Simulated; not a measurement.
**Debugging a calculation of TiO**

Intended: TiO, r2SCAN, plane waves and PAW. The input:

```yaml
crystal:
  lattice:
    - [2.8516080131, 0.0, 0.0]
    - [-1.4258040066, 2.469564981, 0.0]
    - [0.0, 0.0, 5.567503]
  atoms:
    - { symbol: Ti, position: [0.3333333333, 0.6666666667, 0.25] }
    - { symbol: Ti, position: [0.6666666667, 0.3333333333, 0.75] }
    - { symbol: O, position: [0.0, 0.0, 0.0] }
    - { symbol: O, position: [0.0, 0.0, 0.5], spin: 2.0 }
basis:
  ecutwfc: 500
kpoints:
  mp_grid: { grid: [18, 18, 8] }
hamiltonian:
  xc: r2scan
scf:
  occupations: { method: gaussian, width: 0.1 }
output:
  forces: true
  stress: true
  eigenvalues: true
  populations: true
magnetization:
  spin_polarized: false
```

Command:

```bash
dft run input.yaml --threads 1 --pin off --max-ram 2560MiB --backend cpu --events-out ev --progress --plain --runs-dir out
```

From the log:

```text
Error: inconsistent input (magnetization.spin_polarized): false but per-atom `spin:`, `per_species`, `initial_magnetization`, `magnetic_field`, or `spin_locking` is set
```

Problem. Why did this happen?

Solution. The fault is starting moments without spin polarisation. Moments need two spin channels. The cure is the moments removed, as this run is meant to be without spin (a magnetic crystal would need spin polarisation switched on instead).

Fix:

```diff
 crystal:
   atoms:
-    - { symbol: O, position: [0.0, 0.0, 0.5], spin: 2.0 }
+    - { symbol: O, position: [0.0, 0.0, 0.5] }
-magnetization:
-  spin_polarized: false
```

With the mended input the run converges and gives a pressure of -5.33 GPa, no gap.

Time of the mended run: 22 s on 1 thread of Arm Neoverse V2, with other jobs on the host, peak memory 0.53 GiB.

This form isn't the usual stable structure of the compound.